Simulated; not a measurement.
## Run, K$_{3}$CO$_{3}$F

Input file of the program:

```yaml
crystal:
  lattice:
    - [3.760907, 2.171359, 5.540322]
    - [-3.760907, 2.171359, 5.540322]
    - [0.0, -4.342719, 5.540322]
  atoms:
    - { symbol: O, position: [0.9237, 0.75, 0.5763] }
    - { symbol: O, position: [0.5763, 0.9237, 0.75] }
    - { symbol: O, position: [0.75, 0.5763, 0.9237] }
    - { symbol: O, position: [0.0763, 0.25, 0.4237] }
    - { symbol: O, position: [0.4237, 0.0763, 0.25] }
    - { symbol: O, position: [0.25, 0.4237, 0.0763] }
    - { symbol: F, position: [0.0, 0.0, 0.0] }
    - { symbol: F, position: [0.5, 0.5, 0.5] }
    - { symbol: K, position: [0.3169, 0.75, 0.1831] }
    - { symbol: K, position: [0.1831, 0.3169, 0.75] }
    - { symbol: K, position: [0.75, 0.1831, 0.3169] }
    - { symbol: K, position: [0.6831, 0.25, 0.8169] }
    - { symbol: K, position: [0.8169, 0.6831, 0.25] }
    - { symbol: K, position: [0.25, 0.8169, 0.6831] }
    - { symbol: C, position: [0.75, 0.75, 0.75] }
    - { symbol: C, position: [0.25, 0.25, 0.25] }
  symmetry: { tolerance: 0.0003 }
kpoints:
  mp_grid: { grid: [4, 4, 4], shift: [0, 0, 0] }
magnetization:
  spin_polarized: false
scf:
  occupations: { method: fermi_dirac }
  lower_state_search: "off"
  max_iter: 200
hamiltonian:
  pseudopotentials: { kind: paw }
  xc: pbe
basis:
  ecutwfc: 420
  fft_grid_basis: typed
output:
  forces: true
  stress: true
  eigenvalues: true
  bader: true
  populations: true
  elf: true
  write_potential: true
  volumetric_format: npy
  dos:
    e_range: [-12, 8]
    de: 0.05
    projected: { site_lists: { C: [C], F: [F], K: [K], O: [O] } }
checkpoint:
  read: saved_state
```

The run starts from an earlier solution of this cell. 

Parts of the output:

```
Warning: crystal.lattice misses the space group found at crystal.symmetry.tolerance 3.0e-4 in a digit that the deck types, which is why this is a warning: making the lattice exact moves one of its numbers by a whole unit of that number's last typed decimal, or more. The operation that it misses by the most changes a squared length by the fraction 1.07e-6.
Pseudopotentials: kind: paw
Pseudopotential: O, paw, valence charge 6, recommended cutoff 420 eV (normal), O.paw
Pseudopotential: F, paw, valence charge 7, recommended cutoff 420 eV (normal), F.paw
Pseudopotential: K, paw, valence charge 9, recommended cutoff 420 eV (normal), K.paw
Pseudopotential: C, paw, valence charge 4, recommended cutoff 420 eV (normal), C.paw
Functional definition: PBE
  exchange = pbe_x(kappa = kappa, mu = beta*pi^2/3)
  correlation = pbe_c(beta = beta)
Crystal: 16 atoms, lattice volume = 271.463 Å³
Basis set: ecut = 420 eV, 5341 PW (Γ), exchange–correlation on 96×96×96 points (8 copies of the dense FFT grid, shifted against one another)
Bands: 72, of which v1, the nominal top of the filled ones, is band 56 counted from 1 (55 counted from 0)
Symmetry: 12 space group operations
Space group: R-3c (ITA 167), of the structure as read, at distance tolerance 1.9e-3 Å
k-points: 13 of 64
Initial density: read from a saved state, or passed on in memory by an earlier SCF of this step, an earlier step, the calling program or the single point that the run made first
Functional: x = pbe(κ = 0.804, μ = 0.2195), c = pbe(β = 0.0667)
SCF iter   1: F=—  Δρ=5.50e-4  dr2=2.73e-4
SCF iter   2: F=—  Δρ=2.71e-4  dr2=5.52e-5
SCF iter   3: F=—  Δρ=9.86e-5  dr2=1.40e-5
SCF iter   4: F=—  Δρ=1.99e-5  dr2=1.18e-6
SCF iter   5: F=—  Δρ=1.12e-5  dr2=1.58e-7
SCF iter   6: F=-14761.6310 eV  Δρ=5.38e-6  dr2=4.73e-8
Free energy (F): -14761.6310 eV
Harris-Foulkes:  -14761.6310 eV  (|F-HF|=5.99e-8)
Internal energy: -14761.6310 eV  (E = F + TS)
E sigma→0 (E₀):  -14761.6310 eV
Fermi energy:    5.9979 eV
--- Per-component energies (eV) ---
  E_band       = -813.7357
  E_kinetic    = 3176.6603
  E_local      = -7293.4264  (includes V_loc(G=0)·N_el)
  E_nonlocal   = 564.3768
  E_hartree    = 2577.2766
  E_xc         = -1513.3483
  E_vxc        = -1882.5912  (∫ρ·V_xc dr)
  E_paw        = -6239.3800  (= ΣΔE_a)
  E_vpaw       = -533.3311  (= ΣTr[D̂ρ^β])
  E_aug_tail   = 0.0190  (compensation charges beyond the density's cutoff)
  E_ewald      = -6033.8090
  E_smearing   =  0.0000  (= −TS)
--- Forces (eV/Å), atoms counted from 1 ---
  atom   1  O     -0.0359    -0.0622     0.0000
  atom   2  O      0.0718     0.0000     0.0000
  atom   3  O     -0.0359     0.0622     0.0000
  atom   4  O      0.0359     0.0622     0.0000
  atom   5  O     -0.0718     0.0000     0.0000
  atom   6  O      0.0359    -0.0622     0.0000
  atom   7  F      0.0000     0.0000     0.0000
  atom   8  F      0.0000     0.0000     0.0000
  atom   9  K      0.0312     0.0541     0.0000
  atom  10  K     -0.0625     0.0000     0.0000
  atom  11  K      0.0312    -0.0541     0.0000
  atom  12  K     -0.0312    -0.0541     0.0000
  atom  13  K      0.0625     0.0000     0.0000
  atom  14  K     -0.0312     0.0541     0.0000
  atom  15  C      0.0000     0.0000     0.0000
  atom  16  C      0.0000     0.0000     0.0000
--- Stress (GPa, compression-positive) ---
       -0.1250       0.0000       0.0000
        0.0000      -0.1250       0.0000
        0.0000       0.0000      -0.0059
  P = ⅓ Tr σ = -0.0853 GPa (-0.853 kbar)
--- Löwdin populations: 16 sites ---
  site symbol       q [e]
     0      O      6.6670
     1      O      6.6670
     2      O      6.6670
     3      O      6.6670
     4      O      6.6670
     5      O      6.6670
     6      F      7.7850
     7      F      7.7850
     8      K      8.1576
     9      K      8.1576
    10      K      8.1576
    11      K      8.1576
    12      K      8.1576
    13      K      8.1576
    14      C      3.3651
    15      C      3.3651
  spilling = 0.0067 (of n_electrons = 112.0000)
```

Origin: a database entry at a rescaled volume.

Run time: the run behind this (16 atoms in its input) took 2 min on one thread (processor not recorded). The program was a development build.
